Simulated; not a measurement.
## GaIr: elastic constants from stress and strain

```yaml
crystal:
  lattice:
    - [3.00400, 0.00000, 0.00000]
    - [0.00000, 3.00400, 0.00000]
    - [0.00000, 0.00000, 3.00400]
  atoms:
    - { symbol: Ga, position: [0.00000, 0.00000, 0.00000] }
    - { symbol: Ir, position: [0.50000, 0.50000, 0.50000] }
```

Atom numbers follow the list: Ga1, Ir2.

The geometry is COD entry 1523837, unchecked; take it as a test cell.

No spin–orbit coupling, which matters for the heavy atoms here.

The calculation used DFT, PBE, all-electron LAPW, scalar-relativistic.

Settings: a Γ-centred 12×12×12 k mesh, Fermi–Dirac smearing of 0.05 eV, basis error target 0.25 meV/atom, no spin polarisation.

The unstrained cell is at 12.95 GPa. Large strains and very small stresses are left out. Each strain is applied once, with fractional coordinates held (clamped ions), and σ below is the change of stress, positive in tension. One finite strain gives stress–strain coefficients at this pressure with an error of the order of the strain times third-order constants, a few per cent for each per cent of strain. In a metal the k mesh adds noise of tens of per cent to soft shears.

Estimate the stiffness probed by this change, and the stress that it gives: x and y strained by +1 %, z held.

σxx = 5.75 GPa, σzz = 4.35 GPa and εxx = εyy = 0.0100, so C12 = σzz/(2εxx) = 218 GPa and C11 + C12 = σxx/εxx = 575 GPa.

What do those two numbers (x and y strained by +1 %, z held) give for C11, and is the cell stable to tetragonal shear?

C11 = 575 − 218 = 357 GPa and C11 − C12 = 139 GPa: positive, so stable to it.

Of two timed runs behind this (inputs of 2 atoms), the shorter needed 37 s of wall time and the longer 51 s, on one thread of Intel Xeon 6975P-C (Granite Rapids), where recorded. Launch command: `dft run input.yaml --threads 1 --pin off --max-ram 2048MiB --backend cpu --events-out ev --progress --plain --runs-dir out`. Some hosts were shared, and the program was a development build.
